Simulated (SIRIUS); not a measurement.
# AgCl (Chlorargyrite) (Fm-3m) in SIRIUS: reference runs, part 2 of 2

SIRIUS 7.10.0. Earlier steps stand in the parts before.

## (5) Single point, PBE, 20.05 Å³/atom (volume scaled by 0.98)

Input file sirius.json:

```json
{
  "control": {
    "processing_unit": "cpu",
    "verbosity": 2,
    "num_bands_to_print": 21,
    "print_forces": true,
    "print_stress": true
  },
  "parameters": {
    "electronic_structure_method": "pseudopotential",
    "xc_functionals": ["XC_GGA_X_PBE", "XC_GGA_C_PBE"],
    "gk_cutoff": 9.1,
    "pw_cutoff": 18.2,
    "ngridk": [8, 8, 8],
    "shiftk": [0, 0, 0],
    "smearing": "fermi_dirac",
    "smearing_width": 0.0018374661,
    "num_bands": 21,
    "num_mag_dims": 0,
    "num_dft_iter": 100,
    "energy_tol": 1e-08,
    "density_tol": 1e-06
  },
  "iterative_solver": {
    "type": "davidson",
    "min_tolerance": 1e-09,
    "tolerance_scale": [0.1, 0.25]
  },
  "mixer": {
    "type": "anderson",
    "beta": 0.7,
    "max_history": 8
  },
  "settings": {
    "tol_ne": 1e-10,
    "pseudo_grid_cutoff": 6.5
  },
  "unit_cell": {
    "lattice_vectors": [
      [0.0, 0.707106781187, 0.707106781187],
      [0.707106781187, 0.0, 0.707106781187],
      [0.707106781187, 0.707106781187, 0.0]
    ],
    "lattice_vectors_scale": 7.2601660563,
    "atom_coordinate_units": "lattice",
    "atom_types": ["Ag", "Cl"],
    "atom_files": {
      "Cl": "Cl.json",
      "Ag": "Ag.json"
    },
    "atoms": {
      "Ag": [
        [0.0, 0.0, 0.0]
      ],
      "Cl": [
        [0.5, 0.5, 0.5]
      ]
    }
  }
}
```

On the command line:

```sh
upf_to_json Cl.upf
upf_to_json Ag.upf
OMP_NUM_THREADS=1 sirius.scf --input=sirius.json --output=out.json --task=0
```

It converged, with:

- Free energy: -4665.3013 eV
- Pressure: 5.2 GPa
- Band gap on the k mesh: 0.91 eV

## (6) Single point, PBE, 20.87 Å³/atom (volume scaled by 1.02)

Edit sirius.json of step 5 so:

```diff
@@ -43,3 +43,3 @@
     ],
-    "lattice_vectors_scale": 7.2601660563,
+    "lattice_vectors_scale": 7.3576295795,
     "atom_coordinate_units": "lattice",
```

Potentials or basis: PseudoDojo 0.4.1 PBE standard (scalar relativistic).

On the command line:

```sh
upf_to_json Cl.upf
upf_to_json Ag.upf
OMP_NUM_THREADS=1 sirius.scf --input=sirius.json --output=out.json --task=0
```

What it wrote:

```text
[info] SIRIUS version : 7.10.0
[info] number of MPI ranks           : 1
[info] MPI grid                      : 1 1
[info] maximum number of OMP threads : 1
[fft] FFT context for density and potential
[fft] =====================================
[fft]   comm size                             : 1
[fft]   plane wave cutoff                     : 18.2
[fft]   grid size                             : 45 45 45   total : 91125
[fft]   grid limits                           : -22 22   -22 22   -22 22
[fft]   number of G-vectors within the cutoff : 14382
[fft]   local number of G-vectors             : 14382
[fft]   number of G-shells                    : 786
[fft] FFT context for coarse grid
[fft] =====================================
[fft]   comm size                             : 1
[fft]   plane wave cutoff                     : 18.2
[fft]   grid size                             : 45 45 45   total : 91125
[fft]   grid limits                           : -22 22   -22 22   -22 22
[fft]   number of G-vectors within the cutoff : 14382
[fft]   local number of G-vectors             : 14382
[... 363 lines left out ...]
[find] --------------------------------------------------------------------------------
[find] valence_eval_sum               :     -12.87567589
[find] <rho|V^{XC}>                   :     -23.36715545
[find] <rho|E^{XC}>                   :     -27.67860576
[find] <mag|B^{XC}>                   :       0.00000000
[find] <rho|V^{H}>                    :     100.00621440
[find] one-electron contribution      :     -89.51473484 (Ha),    -179.02946967 (Ry)
[find] hartree contribution           :      50.00310720
[find] xc contribution                :     -27.67860576
[find] ewald contribution             :    -104.25796636
[find] PAW contribution               :       0.00000000
[find] smearing (-TS)                 :      -0.00000008
[find] SCF correction                 :       0.00005609
[find] Total energy                   :    -171.44814367 (Ha),    -342.89628733 (Ry)
[find] Free energy (E-TS)             :    -171.44814375 (Ha),    -342.89628749 (Ry)
[find] band gap (eV)                  :       0.90858099
[find] Efermi                         :       0.33237752
[ground_state] === stress tensor components [kbar] ===
[ground_state] === stress_kin ===
[ground_state] -41050.906102    0.000000    0.000000
[ground_state]     0.000000-41050.906102   -0.000000
[ground_state]     0.000000   -0.000000-41050.906102
[ground_state] === stress_har ===
[ground_state] -17411.435675    0.000000    0.000000
[ground_state]     0.000000-17411.435675   -0.000000
[ground_state]     0.000000   -0.000000-17411.435675
[ground_state] === stress_ewald ===
[ground_state] 36303.361461   -0.000000   -0.000000
[ground_state]    -0.00000036303.361461    0.000000
[ground_state]    -0.000000    0.00000036303.361461
[ground_state] === stress_vloc ===
[ground_state] 18453.913053   -0.000000   -0.000000
[ground_state]    -0.00000018453.913053    0.000000
[ground_state]    -0.000000    0.00000018453.913053
[ground_state] === stress_xc ===
[ground_state] -4205.403253    0.000000    0.000000
[ground_state]     0.000000-4205.403253   -0.000000
[ground_state]     0.000000   -0.000000-4205.403253
[ground_state] === stress_core ===
[ground_state] 11594.507035   -0.000000   -0.000000
[ground_state]    -0.00000011594.507035    0.000000
[ground_state]    -0.000000    0.00000011594.507035
[ground_state] === stress_nonloc ===
[ground_state] -3711.087797    0.000000   -0.000000
[ground_state]     0.000000-3711.087797   -0.000000
[ground_state]    -0.000000   -0.000000-3711.087797
[ground_state] === stress_us_nl ===
[ground_state] -3711.087797    0.000000   -0.000000
[ground_state]     0.000000-3711.087797   -0.000000
[ground_state]    -0.000000   -0.000000-3711.087797
[ground_state] === stress_total ===
[ground_state]   -27.051277    0.000000   -0.000000
[ground_state]     0.000000  -27.051277   -0.000000
[ground_state]    -0.000000   -0.000000  -27.051277
[ground_state] ==== total Forces in Ha/bohr =====
[ground_state] atom:    0, force:       0.0000000      0.0000000      0.0000000
[... 14 lines left out ...]
[ground_state] atom:    0, force:       0.0000000      0.0000000      0.0000000
[ground_state] atom:    1, force:       0.0000000      0.0000000      0.0000000
[~DFT_ground_state] local op. applied: 16101
[~DFT_ground_state] evp. work count: 3054.67
[~DFT_ground_state] number of iterative solver steps: 1144
```

Results:

```yaml
Free_energy: -4665.3417 eV
Pressure: 2.7 GPa
Band_gap_on_the_k_mesh: 0.91 eV
```

## (7) Single point, PBE, 21.28 Å³/atom (volume scaled by 1.04)

Edit sirius.json of step 6 so:

```diff
@@ -43,3 +43,3 @@
     ],
-    "lattice_vectors_scale": 7.3576295795,
+    "lattice_vectors_scale": 7.4054077337,
     "atom_coordinate_units": "lattice",
```

On the command line:

```sh
upf_to_json Cl.upf
upf_to_json Ag.upf
OMP_NUM_THREADS=1 sirius.scf --input=sirius.json --output=out.json --task=0
```

Results (log left out):

| Item | Value |
| --- | --- |
| Free energy | -4665.3530 eV |
| Pressure | 1.7 GPa |
| Band gap on the k mesh | 0.91 eV |

## (8) Single point, PBE, 21.69 Å³/atom (volume scaled by 1.06)

Edit sirius.json of step 7 so:

```diff
@@ -43,3 +43,3 @@
     ],
-    "lattice_vectors_scale": 7.4054077337,
+    "lattice_vectors_scale": 7.4525772077,
     "atom_coordinate_units": "lattice",
```

On the command line:

```sh
upf_to_json Cl.upf
upf_to_json Ag.upf
OMP_NUM_THREADS=1 sirius.scf --input=sirius.json --output=out.json --task=0
```

The run converged. Its results:

* Free energy: -4665.3594 eV
* Pressure: 0.7 GPa
* Band gap on the k mesh: 0.92 eV

## (9) Equation of state, PBE

Potentials or basis: PseudoDojo 0.4.1 PBE standard (scalar relativistic).

This step only gathers the single runs of the series.

Results:

| Quantity | Value |
| --- | --- |
| Equilibrium volume | 22.08 Å³/atom (rough: see the caveat) |
| Bulk modulus | 42 GPa (rough) |

Energy against volume, from the lowest point:
| volume (Å³/atom) | energy (meV/atom) |
| --- | --- |
| 19.231 | 63.45 |
| 19.640 | 44.25 |
| 20.049 | 29.04 |
| 20.458 | 17.39 |
| 20.868 | 8.88 |
| 21.277 | 3.19 |
| 21.686 | 0.00 |

Caveat: the minimum lies near or beyond the end of the volumes run.

## (10) Against experiment

Step 2. Measured gap of AgCl: 3.249 eV (indirect; a printed reference work, data compilation). This calculation gives 0.91 eV (-2.34 eV). So large a miss can be the level of theory's own, or it may mean another phase, state or a wrong row. Spin-orbit coupling on Ag is left out. The value is that of PBE on a finite k mesh, which can miss the band edges, without temperature or zero-point motion. Semilocal functionals fall short of measured gaps as a rule.
